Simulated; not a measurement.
The geometry is COD entry 1538296, unchecked; take it as a test cell.

An input for HgTe: DFT, r2SCAN, all-electron LAPW, scalar-relativistic.

Command: `dft run input.yaml --threads 1 --pin off --max-ram 2048MiB --backend cpu --events-out ev --progress --plain --runs-dir out` The run took 25 s on 1 thread of Intel(R) Xeon(R) Platinum 8488C (Sapphire Rapids), with other jobs on the host, peak memory 0.6 GiB.

```yaml
crystal:
  lattice:
    - [0.0, 2.9215, 2.9215]
    - [2.9215, 0.0, 2.9215]
    - [2.9215, 2.9215, 0.0]
  atoms:
    - { symbol: Hg, position: [0.0, 0.0, 0.0] }
    - { symbol: Te, position: [0.5, 0.5, 0.5] }
kpoints:
  mp_grid: { grid: [12, 12, 12] }
  band_path:
    path:
      - [0.0, 0.0, 0.0]
      - [0.5, 0.0, 0.5]
      - [0.625, 0.25, 0.625]
      - [0.375, 0.375, 0.75]
      - [0.0, 0.0, 0.0]
      - [0.5, 0.5, 0.5]
      - [0.5, 0.25, 0.75]
      - [0.5, 0.0, 0.5]
    npoints: 5
scf:
  occupations: { method: fermi_dirac, width: 0.08 }
hamiltonian:
  xc: r2scan
  pseudopotentials: { kind: all_electron, lapw: { basis_error: 0.001 } }
output:
  forces: true
  stress: true
  eigenvalues: true
```

Set-up and iterations as logged by the program (the results part is left out, to be predicted):

```
LAPW: plane waves up to 7.809 Å⁻¹, error target 1.0e-3 eV per atom; small_component_spin mean_spin; Te in spheres of 1.436 Å, 24 of its electrons in bands, Dirac shells []; Hg in spheres of 1.485 Å, 34 of its electrons in bands, Dirac shells []
Engine: dft
Pseudopotentials: kind: all_electron
Pseudopotential: Hg, LAPW, valence charge 34, Koelling and Harmon's equation, gaussian nucleus
Pseudopotential: Te, LAPW, valence charge 24, Koelling and Harmon's equation, gaussian nucleus
Functional definition: r2SCAN
  parameter k0 = 0.174
  parameter k1 = 0.065
  parameter a1 = 4.9479
  exchange = r2scan_x(k0 = k0, k1 = k1, a1 = a1)
  correlation = r2scan_c
Crystal: 2 atoms, lattice volume = 49.871 Å³
Basis set: ecut = 232.35158527902462 eV, 411 PW (Γ), exchange–correlation at level 3
Bands: 35, of which v1, the nominal top of the filled ones, is band 29 counted from 1 (28 counted from 0)
Symmetry: 48 space group operations
Space group: Fm-3m (ITA 225), of the structure as read, at distance tolerance 3.7e-5 Å
k-points: 72 of 1728
Non-local potential: Hg, projectors of the file, none
Non-local potential: Te, projectors of the file, none
Initial density: superposition of atomic densities (chi_scale 0.1, normalization cell, long waves kept (reshape's long-wave potential 0.00 eV rms))
Initial wavefunctions: plane waves of lowest kinetic energy (no species holds an atomic orbital)
Functional: x = r2scan, c = r2scan; τ floored in thin density (d = 2e-4 eV/Å³)
iter 1 solved again at ethr=5.19e-4 eV; its pass at ethr=1.00e-1 eV (dr2=3.01e-1 eV) is discarded
SCF iter   1: F=—  HF=-718802.238746 eV  |F-HF|=—  |Δ(HF+E_count)|=         —  Δρ=1.80e-2  dr2=3.01e-1  dr2_τ=1.49e0  ethr=5.19e-4  ⟨swp⟩=2.7  Hψ=15685  notcnv=0
SCF iter   2: F=—  HF=-718802.138554 eV  |F-HF|=—  |Δ(HF+E_count)|=   1.00e-1  Δρ=9.83e-3  dr2=9.12e-2  dr2_τ=2.11e-2  ethr=5.19e-4  ⟨swp⟩=2.0  Hψ=7696  notcnv=0
SCF iter   3: F=—  HF=-718802.144239 eV  |F-HF|=—  |Δ(HF+E_count)|=   5.68e-3  Δρ=7.15e-3  dr2=5.27e-2  dr2_τ=1.29e-1  ethr=1.57e-4  ⟨swp⟩=2.0  Hψ=7290  notcnv=0
SCF iter   4: F=—  HF=-718802.140992 eV  |F-HF|=—  |Δ(HF+E_count)|=         —  Δρ=2.99e-3  dr2=9.94e-3  dr2_τ=6.17e-2  ethr=9.09e-5  ⟨swp⟩=2.0  Hψ=7408  notcnv=0
the basis was enlarged: its passes take 51.0 KiB over the memory plan, 1 of 1 planned eigensolver slots
iter 5 solved again at ethr=8.24e-7 eV; its pass at ethr=1.71e-5 eV (dr2=4.78e-4 eV) is discarded
SCF iter   5: F=—  HF=-718802.141871 eV  |F-HF|=—  |Δ(HF+E_count)|=   8.79e-4  Δρ=7.84e-4  dr2=4.78e-4  dr2_τ=9.20e-3  ethr=8.24e-7  ⟨swp⟩=2.0  Hψ=12565  notcnv=0
SCF iter   6: F=—  HF=-718802.141830 eV  |F-HF|=—  |Δ(HF+E_count)|=   4.07e-5  Δρ=4.07e-4  dr2=8.73e-5  dr2_τ=6.20e-6  ethr=8.24e-7  ⟨swp⟩=2.0  Hψ=7290  notcnv=0
SCF iter   7: F=—  HF=-718802.141861 eV  |F-HF|=—  |Δ(HF+E_count)|=   3.05e-5  Δρ=9.14e-5  dr2=4.76e-6  dr2_τ=3.88e-6  ethr=1.50e-7  ⟨swp⟩=2.7  Hψ=7377  notcnv=0
SCF iter   8: F=—  HF=-718802.141863 eV  |F-HF|=—  |Δ(HF+E_count)|=   2.19e-6  Δρ=2.39e-5  dr2=4.26e-7  dr2_τ=3.63e-6  ethr=8.21e-9  ⟨swp⟩=3.0  Hψ=7511  notcnv=0
SCF iter   9: F=—  HF=-718802.141863 eV  |F-HF|=—  |Δ(HF+E_count)|=   1.27e-7  Δρ=1.02e-5  dr2=8.26e-8  dr2_τ=2.13e-6  ethr=7.35e-10  ⟨swp⟩=2.2  Hψ=7309  notcnv=0
SCF iter  10: F=-718802.141863 eV  HF=-718802.141863 eV  |F-HF|=2.79e-9  |Δ(HF+E_count)|=   7.17e-8  Δρ=5.83e-6  dr2=2.27e-8  dr2_τ=5.90e-8  ethr=1.42e-10  ⟨swp⟩=2.0  Hψ=7290  notcnv=0
```

Q: What pressure will this run report?

A: 9.31 GPa (positive in compression).

Q: Is there a band gap?

A: none: bands cross the Fermi level, a metal.
